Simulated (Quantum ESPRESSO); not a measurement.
# AlP: band structure with LDA

**Experimental background.**

From a printed reference work, data compilation, for a bulk crystal of AlP at 4.2 K: band gap 2.505 eV (indirect).

AlP:

```xyz
2
Lattice="0.0000 2.7255 2.7255 2.7255 0.0000 2.7255 2.7255 2.7255 0.0000" Properties=species:S:1:pos:R:3 pbc="T T T"
P     4.0882    4.0882    4.0882
Al    0.0000    0.0000    0.0000
```

```
Program                     : Quantum ESPRESSO 7.5
Task                        : band structure
Functional                  : LDA
Potentials or basis         : PseudoDojo 0.4.1 SR LDA standard
Cutoff                      : 653 eV
Density cutoff              : 2612 eV
k mesh                      : 8 × 8 × 8
Occupations                 : fermi-dirac, width 0.05 eV
Spin                        : no spin polarisation
Form of the LDA correlation : PW92
Mixing beta                 : 0.5
Most SCF iterations         : 120
SCF threshold               : 4e-10 Ry
```

| Property | Result |
| --- | --- |
| Pressure | -1.2 GPa |
| Band gap on the k mesh | 1.44 eV, indirect (least direct gap 3.13 eV) |
| Band gap along the path | 1.44 eV, indirect (least direct gap 3.13 eV) |

Levels at the corners of the path, in eV from the valence-band top:
```
point  band 1  band 2  band 3  band 4  band 5  band 6  band 7  band 8  band 9
    Γ  -11.54    0.00    0.00    0.00    3.13    4.48    4.48    4.48    8.81
    X   -9.16   -5.37   -2.13   -2.13    1.44    2.34   10.92   10.92   11.86
    W   -9.11   -4.97   -3.23   -2.87    4.23    5.86    6.02    6.27   11.13
    K   -9.20   -5.08   -3.48   -1.75    2.31    5.02    8.38    8.63    9.22
    Γ  -11.54    0.00    0.00    0.00    3.13    4.48    4.48    4.48    8.81
    L   -9.84   -5.60   -0.77   -0.77    2.68    4.74    4.74    8.09   11.47
    U   -9.20   -5.08   -3.48   -1.75    2.31    5.02    8.38    8.63    9.22
    W   -9.11   -4.97   -3.23   -2.87    4.23    5.86    6.02    6.27   11.13
    L   -9.84   -5.60   -0.77   -0.77    2.68    4.74    4.74    8.09   11.47
    K   -9.20   -5.08   -3.48   -1.75    2.31    5.02    8.38    8.63    9.22
    U   -9.20   -5.08   -3.48   -1.75    2.31    5.02    8.38    8.63    9.22
    X   -9.16   -5.37   -2.13   -2.13    1.44    2.34   10.92   10.92   11.86
```

It took 22 s on 1 thread of Arm Neoverse V1, on a shared host, peak memory 0.09 GiB.

Against the measured gap of AlP, 2.505 eV (indirect; 4.2 K; a printed reference work, data compilation), the calculated 1.44 eV is off by -1.06 eV. The value is that of LDA, without temperature or zero-point motion. Semilocal functionals fall short of measured gaps as a rule.
